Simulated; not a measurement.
All cells below were computed with r2SCAN (plane-wave PAW, no spin polarisation, atoms fixed as given).

Problem. Rank them by the largest positive Bader charge, smallest first.
A.
Lu2PCl (500 eV, 5×5×3 mesh on the cell that ran, as a rule the primitive one, gaussian 0.0516 eV)
```cif
data_structure
_symmetry_space_group_name_H-M 'P 1'
_symmetry_Int_Tables_number 1
_cell_length_a 3.9619
_cell_length_b 4.0261
_cell_length_c 7.4347
_cell_angle_alpha 72.170
_cell_angle_beta 105.820
_cell_angle_gamma 118.095
_cell_volume 98.42
loop_
_atom_site_label
_atom_site_type_symbol
_atom_site_fract_x
_atom_site_fract_y
_atom_site_fract_z
_atom_site_occupancy
Lu1 Lu 0.22868 0.77263 0.68571 1
Lu2 Lu 0.77118 0.23606 0.30746 1
Cl1 Cl 0.99801 0.99861 0.00120 1
P1 P 0.50494 0.49500 0.49499 1
```
B.
LaMg (500 eV, 9×9×9 mesh on the cell that ran, as a rule the primitive one, fermi-dirac 0.1 eV)
Space group Pm-3m (No. 221). a = 3.953 Å, b = 3.953 Å, c = 3.953 Å, α = 90.00°, β = 90.00°, γ = 90.00°
```csv
atom,site,symmetry,x,y,z
La,1a,m-3m,0.0000,0.0000,0.0000
Mg,1b,m-3m,0.5000,0.5000,0.5000
```
C.
LaOs2 (500 eV, 6×6×6 mesh on the cell that ran, as a rule the primitive one, cold 0.0102 eV)
```
La Os
1.0
     0.00000    3.90832    3.90832
     3.90832    0.00000    3.90832
     3.90832    3.90832    0.00000
La Os
2 4
Direct
  0.00000 0.00000 0.00000
  0.25000 0.25000 0.25000
  0.62500 0.62500 0.62500
  0.12500 0.62500 0.62500
  0.62500 0.62500 0.12500
  0.62500 0.12500 0.62500
```

Solution. B (+0.62 e), C (+1.43 e), A (+1.62 e).

Origins: LaMg, a known structure type with other elements, at an estimated volume; LaOs2, a database entry at a rescaled volume; Lu2PCl, a known structure type with other elements, at an estimated volume. Caveats for one or more cells: many states at the Fermi level without spin polarisation, so a magnetic state may lie lower; the k mesh is coarse if the cell is a metal.

Time and hardware: 3 timed runs behind this (inputs of 2 to 6 atoms) took 10 to 47 s of wall time each, on one thread (processor not recorded). The program was a development build.
